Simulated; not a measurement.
Ca2CuCl2O2: the lowest state among those tried

We look at Ca2CuCl2O2: an experimental structure (space group I4/mmm), with 7 atoms per cell. Source: COD entry 1550295, which need not be the ambient phase.

```
CELL_PARAMETERS angstrom
-1.93400 1.93400 7.51605
1.93400 -1.93400 7.51605
1.93400 1.93400 -7.51605
ATOMIC_POSITIONS crystal
Cu 0.50000 0.50000 0.00000
Cl 0.31738 0.31738 0.00000
Cl 0.68262 0.68262 0.00000
Ca 0.10434 0.10434 0.00000
Ca 0.89566 0.89566 0.00000
O 0.50000 0.00000 0.50000
O 0.00000 0.50000 0.50000
```

Atoms are numbered from 1 in the order listed.

Theory: DFT, PBE, PAW, plane waves, scalar-relativistic.

| Setting | Value |
| --- | --- |
| Plane-wave cutoff | 420 eV |
| k-point mesh | 5×5×7 (Γ-centred) |
| Occupations | Fermi–Dirac smearing, 0.02 eV |
| Valence electrons | 65 |

A semilocal functional without U tends to delocalise d and f electrons, and can give a metal where the real compound is an insulator. With one magnetic atom in the cell its copies can only be parallel; orders in a larger cell may lie lower.

The mesh has less symmetry than the lattice, which lowers the symmetry of the run.

Orders that need a larger cell or non-collinear spins weren't tried.

In a plain SCF nothing is tried after convergence.

Predict the lowest-energy solution among 4 converged runs.

Non-magnetic, no gap on the k-mesh.

Command:
```sh
dft run input.yaml --threads 2 --pin off --max-ram 5120MiB --backend cpu --events-out ev --progress --plain --runs-dir out
```

Machine: 2 threads of Intel(R) Xeon(R) Platinum 8259CL CPU @ 2.50GHz (Skylake/Cascade Lake), on a shared host.

About how long does the run “usual moment scaled by 1.5, plain SCF [Cu1 1.50 μB]” take there, and how much memory does it need?

41 s, 0.69 GiB (18 iterations, 54 k-points after symmetry).
